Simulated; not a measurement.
# A run on Al$_{3}$GaN$_{4}$ that went wrong

Someone meant to compute Al$_{3}$GaN$_{4}$ with PBE, plane waves and PAW and wrote this input.

```yaml
crystal:
  lattice:
    - [4.40143853, 0.0, 0.0]
    - [0.0, 4.40143853, 0.0]
    - [0.0, 0.0, 4.40143853]
  atoms:
    - { symbol: Al, position: [0.5, 0.5, 0.0] }
    - { symbol: Al, position: [0.0, 0.5, 0.5] }
    - { symbol: Ga, position: [0.0, 0.0, 0.0] }
    - { symbol: "N", position: [0.74416343, 0.74416343, 0.25583657] }
    - { symbol: "N", position: [0.74416343, 0.25583657, 0.74416343] }
    - { symbol: "N", position: [0.25583657, 0.74416343, 0.74416343] }
    - { symbol: "N", position: [0.25583657, 0.25583657, 0.25583657] }
basis:
  ecutwfc: 420
kpoints:
  mp_grid: { grid: [6, 6, 6] }
hamiltonian:
  xc: pbe
scf:
  occupations: { method: fixed }
output:
  forces: true
  stress: true
  eigenvalues: true
```

Command:

```bash
dft run input.yaml --threads 2 --pin off --max-ram 5120MiB --backend cpu --events-out ev --progress --plain --runs-dir out
```

From the log:

```text
Error: inconsistent input (scf.occupations.method, magnetization): a σ = 0 step fill (method: fixed, or a smearing width below the step floor) cannot realise an odd electron count (39) without a locked total moment — the per-k integer fill puts the same N_el/2 bands in each spin channel …
```

Problem. What is the cause?
A. A functional's name that the program doesn't know
B. One k-point for a metal
C. An atom left out of the cell, with fixed occupations
D. A smearing that washes the moments out
E. Cartesian positions typed as fractional ones

Solution. C. The atom list is one short of the formula. What is left is another system, which needn't have the even electron count and the gap that fixed occupations assume. The cure is the whole cell.

The mended run converges, with a pressure of 4.99 GPa, a largest force of 0.022 eV/Å, a gap on the mesh of 3.46 eV.

The mended run took 6 s on 2 threads of Intel(R) Xeon(R) Processor @ 2.50GHz (Skylake/Cascade Lake), with other jobs on the host, peak memory 0.37 GiB.